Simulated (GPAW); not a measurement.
# FeSi2 (Linzhiite) (P4/mmm) in GPAW: single point with RPBE

Aim: the single point of FeSi2 (Linzhiite) with RPBE.

All numbers are computed with GPAW 26.7.0; they aren't measurements. Logs are shortened: lines on timing, memory, paths and dates and some standing lists are left out, and cuts for length are marked. The log counts tension as positive stress, the text compression.

### 1 The structure

The structure is tetragonal, space group P4/mmm (No. 123). The conventional cell has a = 2.684 Å, b = 2.684 Å, c = 5.128 Å, α = 90.00°, β = 90.00°, γ = 90.00°. Fe (site symmetry 4/mmm) has 8 Si at 2.35 Å and 4 Fe at 2.68 Å as nearest neighbours. Si (site symmetry 4mm) is surrounded by 4 Fe at 2.35 Å and 5 Si at 2.36 to 2.68 Å.

### 2 Single point, RPBE, collinear spin, ferromagnetic start

run.py

```python
from ase.dft.bandgap import bandgap
from ase.io import write
from ase.spacegroup import crystal
from ase.units import GPa
from gpaw import GPAW, PW

# Fe 1a
# Si 2h
atoms = crystal(['Fe', 'Si'],
                basis=[[0.0, 0.0, 0.0],
                       [0.5, 0.5, 0.73]],
                spacegroup=123, setting=1,  # P4/mmm
                cellpar=[2.684, 2.684, 5.128, 90.0, 90.0, 90.0],
                primitive_cell=True)
atoms.set_initial_magnetic_moments([4.0, 0.0, 0.0])

calc = GPAW(mode=PW(400),
            xc='RPBE',
            kpts={'size': (8, 8, 4), 'gamma': True},
            occupations={'name': 'fermi-dirac', 'width': 0.05},
            nbands=19,
            maxiter=120,
            txt='gpaw.txt')
atoms.calc = calc
energy = atoms.get_potential_energy()
forces = atoms.get_forces()
stress = atoms.get_stress()
calc.write('gs.gpw')
write('result.traj', atoms)
print(f'Energy: {energy:.6f} eV')
print('Forces (eV/A):')
print(forces.round(4))
print('Stress (GPa):', (stress / GPa).round(3))
print('Moments:', calc.get_magnetic_moments().round(3))
print('Fermi level:', round(calc.get_fermi_level(), 4), 'eV')
print(f'Gap: {bandgap(calc)[0]:.4f} eV, direct: {bandgap(calc, direct=True)[0]:.4f} eV')
```

Potentials or basis: the program's PAW data sets (release 1.2.1) made for this functional, pw.

Run with:

```console
> OMP_NUM_THREADS=1 python run.py
```

gpaw.txt:

```text
__  _  _
 | _ |_)|_||  |
 |__||  | ||/\| - 26.7.0

Input parameters:
  mode=PW(ecut=400.0),
  kpts=MonkhorstPack(size=(8, 8, 4), gamma=True),
  maxiter=120,
  nbands=19,
  occupations=Occupations(name='fermi-dirac', width=0.05),
  xc=XC(name='RPBE')

Diagonalizing LCAO Hamiltonian
Converting LCAO to pw mode
   .------.
  /|      |
 * |      |
 | | Si   |
 | |      |
 | | Si   |
 | .------.
 |/      /
 Fe-----*

Atoms  # Å, Bohr magnetons
|   | symbol |        x |        y |        z |    initial magnetic moments |
|---|--------|----------|----------|----------|-----------------------------|
| 0 |     Fe | 0.000000 | 0.000000 | 0.000000 | ( 0.0000,  0.0000,  4.0000) |
| 1 |     Si | 1.342000 | 1.342000 | 3.743440 | ( 0.0000,  0.0000,  0.0000) |
| 2 |     Si | 1.342000 | 1.342000 | 1.384560 | ( 0.0000,  0.0000,  0.0000) |

Unit cell  # Å
| periodic |        x |        y |        z |  lengths |    angles |
|----------|----------|----------|----------|----------|-----------|
|      yes | 2.684000 | 0.000000 | 0.000000 | 2.684000 | 90.000000 |
|      yes | 0.000000 | 2.684000 | 0.000000 | 2.684000 | 90.000000 |
|      yes | 0.000000 | 0.000000 | 5.128000 | 5.128000 | 90.000000 |

Number of symmetries: 16
Symmetry operations  # r_c * U_cc + t_c -> r_c
|    | kind |            matrix            |
|----|------|------------------------------|
|  0 |  E   |  1, 0, 0,  0, 1, 0,  0, 0, 1 |
|  1 |  σ   |  1, 0, 0,  0, 1, 0,  0, 0,-1 |
|  2 |  σ   |  1, 0, 0,  0,-1, 0,  0, 0, 1 |
|  3 |  C2  |  1, 0, 0,  0,-1, 0,  0, 0,-1 |
|  4 |  σ   |  0, 1, 0,  1, 0, 0,  0, 0, 1 |
|  5 |  C2  |  0, 1, 0,  1, 0, 0,  0, 0,-1 |
|  6 |  C4  |  0, 1, 0, -1, 0, 0,  0, 0, 1 |
|  7 |  S4  |  0, 1, 0, -1, 0, 0,  0, 0,-1 |
|  8 |  C4  |  0,-1, 0,  1, 0, 0,  0, 0, 1 |
|  9 |  S4  |  0,-1, 0,  1, 0, 0,  0, 0,-1 |
| 10 |  σ   |  0,-1, 0, -1, 0, 0,  0, 0, 1 |
| 11 |  C2  |  0,-1, 0, -1, 0, 0,  0, 0,-1 |
| 12 |  σ   | -1, 0, 0,  0, 1, 0,  0, 0, 1 |
| 13 |  C2  | -1, 0, 0,  0, 1, 0,  0, 0,-1 |
| 14 |  C2  | -1, 0, 0,  0,-1, 0,  0, 0, 1 |
| 15 |  i   | -1, 0, 0,  0,-1, 0,  0, 0,-1 |

BZ-sampling:
  Number of BZ points: 256
  Number of IBZ points: 45

  Monkhorst-Pack size: [8, 8, 4]
  Monkhorst-Pack shift: [0.0625, 0.0625, 0.125]

K-points  # in reciprocal-cell coordinates
|     |                                coordinates |     weight |
|-----|--------------------------------------------|------------|
|   0 | (  0.00000000,   0.00000000,   0.00000000) | 0.00390625 |
|   1 | (  0.00000000,   0.00000000,   0.25000000) | 0.00781250 |
|   2 | (  0.00000000,   0.00000000,   0.50000000) | 0.00390625 |
|   3 | (  0.12500000,   0.00000000,   0.00000000) | 0.01562500 |
|   4 | (  0.12500000,   0.00000000,   0.25000000) | 0.03125000 |
|   5 | (  0.12500000,   0.00000000,   0.50000000) | 0.01562500 |
|   6 | (  0.12500000,   0.12500000,   0.00000000) | 0.01562500 |
|   7 | (  0.12500000,   0.12500000,   0.25000000) | 0.03125000 |
|   8 | (  0.12500000,   0.12500000,   0.50000000) | 0.01562500 |
|   9 | (  0.25000000,   0.00000000,   0.00000000) | 0.01562500 |
| ... |                                            |            |
|  44 | (  0.50000000,   0.50000000,   0.50000000) | 0.00390625 |

Plane wave coefficients: 687
Cutoff: 400.0 eV

Spin-components: 2 (collinear spins)
Bands:           19
Projectors:      16
Spin-degeneracy: 1
Datatype:        complex128

Parallelization:
  kpt:    1
  domain: 1
  band:   1

Density:
  Valence electrons: 16.0
  Components: 2
  Grid points: [14 14 24]
  Charge: 0.0  # |e|

Potential:
  Grid points: [14 14 24]

species:
  Fe:
    name:    Iron
    Z:       26.0
    valence: 8
    core:    18
    charge:  0.0  # [|e|]
    compensation charges:
      type: gauss
      rc: 0.33  # [Å]
      lmax: 2
    cutoffs:
      filter: 2.06  # [Å]
      core: 2.67  # [Å]
    projectors
    | kind |    occ | energy [eV] | rcut [Å] |
    |------|--------|-------------|----------|
    |   4s |  2.000 |      -5.218 |    1.164 |
    |   4p |  0.000 |      -1.321 |    1.058 |
    |   3d |  6.000 |      -7.447 |    1.058 |
    |    s |        |      21.993 |    1.164 |
    |    p |        |      25.890 |    1.058 |
    |    d |        |      19.764 |    1.058 |

    Using partial waves for Fe as LCAO basis

  Si:
    name:    Silicon
    Z:       14.0
    valence: 4
    core:    10
    charge:  0.0  # [|e|]
    compensation charges:
      type: gauss
      rc: 0.33  # [Å]
      lmax: 2
    cutoffs:
      filter: 1.86  # [Å]
      core: 2.06  # [Å]
    projectors
    | kind |    occ | energy [eV] | rcut [Å] |
    |------|--------|-------------|----------|
    |   3s |  2.000 |     -10.793 |    1.058 |
    |   3p |  2.000 |      -4.075 |    1.058 |
    |    s |        |      16.418 |    1.058 |
    |    p |        |      23.136 |    1.058 |
    |    d |        |       0.000 |    1.058 |

    Using partial waves for Si as LCAO basis

Reference energy: -50404.192275  # eV

eigensolver:
  PPCG
  Converge bands: occupied
  niter=2

density mixing:
  MSR1-Mixer
  Pratt-step length: 0.05
  Maximum mixing coefficient: 0.75
  Old densities: 10
  SVD Regularization: 0.005
  Good broyden scale: 1.0
  Trust region scale: 1.0
  Backstep threshold: 4.0
  History deletion threshold: 6.0
  Fourier metric: weight=20.0, sigma=0.015

occupation numbers:
  Fermi-Dirac:
    width: 0.0500  # eV

poisson solver:
  ecut: 3200.0  # eV

xc functional:
  name: RPBE with 2 nearest neighbor stencil

convergence criteria:
- Maximum [total energy] change in last 3 cyles: 0.0005 eV / valence electron
- Maximum integral of absolute [dens]ity change: 0.0001 electrons / valence electron
- Maximum integral of absolute [eigenst]ate change: 4e-08 eV^2 / valence electron
maximum number of iterations: 120

SCF iterations
|iter     | |      energy | eigst |  dens |  magmom |
|---------|-|-------------|-------|-------|---------|
|iter:   1| |  -18.398223 | +0.50 |       |  +4.0098|
|iter:   2| |  -18.163971 | -1.67 | -0.54 |  +3.8768|
|iter:   3| |  -18.683150 | -2.13 | -0.61 |  +2.9959|
|iter:   4| |  -19.048340 | -2.11 | -0.74 |  +1.7352|
|iter:   5| |  -19.353353 | -2.23 | -1.10 |  +0.5734|
|iter:   6| |  -19.415997 | -3.17 | -1.26 |  +0.2091|
|iter:   7| |  -19.453901 | -3.07 | -1.41 |  +0.1480|
|iter:   8| |  -19.460022 | -3.80 | -1.85 |  +0.1503|
|iter:   9| |  -19.461714c| -4.15 | -2.24 |  +0.1371|
|iter:  10| |  -19.461873c| -5.19 | -2.88 |  +0.1217|
|iter:  11| |  -19.461844c| -4.89 | -3.09 |  +0.0974|
|iter:  12| |  -19.461802c| -6.01 | -3.41 |  +0.0878|
|iter:  13| |  -19.461726c| -6.04 | -3.74 |  +0.0800|
|iter:  14| |  -19.461706c| -7.02 | -3.86 |  +0.0763|
|iter:  15| |  -19.461700c| -8.03c| -4.73c|  +0.0757|

Converged in 15 steps
Energy contributions relative to reference atoms: (reference = -50404.192275)

Energy contributions:
  Kinetic:          21.387063
  Coulomb:         -15.356082
  Zero:              0.320628
  External:          0.000000
  Xc:              -25.808383
  Entropy:          -0.009851
  Spinorbit:         0.000000
  ----------------------------
  Free energy:     -19.466626
  Extrapolated:    -19.461700

dipole moment: (-6.529043, -6.529043, -12.474266)  # |e|*Ang

Total magnetic moment: (0.000000, 0.000000, 0.075730)

Local magnetic moments
|        x |        y |         z |
|----------|----------|-----------|
| 0.000000 | 0.000000 |  0.081296 |  # Fe   0
| 0.000000 | 0.000000 | -0.001877 |  # Si   1
| 0.000000 | 0.000000 | -0.001877 |  # Si   2

Fermi level: 10.854
Eigenvalues  # (at kpt = [0.000, 0.000, 0.000])
| band index |      eig [eV] | occ [0-1] |      eig [eV] | occ [0-1] |
|------------|---------------|-----------|---------------|-----------|
|          0 |        -3.141 |     1.000 |        -3.142 |     1.000 |
|          1 |         1.613 |     1.000 |         1.607 |     1.000 |
|          2 |         2.861 |     1.000 |         2.870 |     1.000 |
|          3 |         7.234 |     1.000 |         7.368 |     1.000 |
|          4 |         9.195 |     1.000 |         9.265 |     1.000 |
|          5 |         9.348 |     1.000 |         9.396 |     1.000 |
[... 8 lines left out ...]
|         14 |        20.527 |     0.000 |        20.532 |     0.000 |
|         15 |        20.527 |     0.000 |        20.532 |     0.000 |
|        ... |               |           |               |           |
|         18 |        24.990 |     0.000 |        24.995 |     0.000 |

No gap
No difference between direct/indirect transitions

Forces  # eV/Ang
|       x |       y |        z |
|---------|---------|----------|
| 0.00000 | 0.00000 |  0.00000 |  # Fe   0
| 0.00000 | 0.00000 | -0.74882 |  # Si   1
| 0.00000 | 0.00000 |  0.74882 |  # Si   2

Stress tensor  # eV/Ang^3
|         x |         y |         z |
|-----------|-----------|-----------|
| -0.048333 |  0.000000 |  0.000000 |
|  0.000000 | -0.048333 |  0.000000 |
|  0.000000 |  0.000000 | -0.038377 |

# Writing to gs.gpw (mode='')
```

It took 31 s on 1 thread of Arm Neoverse V2, shared host; peak memory 0.15 GiB.

These settings aren't checked as converged: the numbers below hold their error.

What came out:

```
Free energy            : -19.4666 eV
Pressure               : 7.2 GPa
Largest force          : 0.749 eV/Å
Band gap on the k mesh : none (metal or under the smearing width)
Net moment             : 0.08 μB per cell
Site moments           : Fe +0.08; Si -0.00 μB
```

Caveat: the cutoff is short for stress and forces, so pressures can be off by a GPa or more; the moment fell far below its start of 4 μB, so a state of higher moment may lie lower in energy.
